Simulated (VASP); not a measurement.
Input of a VASP 6.6.1 run:

INCAR

```
ALGO = Normal
EDIFF = 1E-6
ENCUT = 520
GGA = PS
ISIF = 2
ISMEAR = 0
LASPH = True
LCHARG = False
LREAL = False
LWAVE = False
NBANDS = 16
NELM = 100
PREC = Accurate
SIGMA = 0.1
```

Contents of KPOINTS:

```
k-points
0
Gamma
  15 15 14
```

File POSCAR:

```
NbB2
1.0
    3.1125000000      0.0000000000      0.0000000000
   -1.5562500000      2.6955040700      0.0000000000
    0.0000000000      0.0000000000      3.2653000000
Nb B
1 2
Direct
    0.0000000000      0.0000000000      0.0000000000
    0.3333333333      0.6666666667      0.5000000000
    0.6666666667      0.3333333333      0.5000000000
```

Potentials or basis: VASP PAW PBE potentials, release 64 (Nb_sv, B).

The run is started by

```console
$ cat potpaw_PBE.64/Nb_sv/POTCAR potpaw_PBE.64/B/POTCAR > POTCAR
$ mpirun -np 1 vasp_std > vasp.out
```

Predict the pressure.

-1.5 GPa.

What does it give for the band gap on the k mesh?

None (metal or under the smearing width).

Stress tensor (GPa, compression positive):
```
-2.83  0.00  0.00
 0.00 -2.83  0.00
 0.00  0.00  1.24
```

Caveat: the PAW data sets were made with another functional, which shifts forces and pressure a little.

Time and hardware: the PBEsol single point behind this (3 atoms in its input) took 31 s of wall time on one MPI rank of Intel Xeon 6975P-C (Granite Rapids). The host was shared with other jobs.
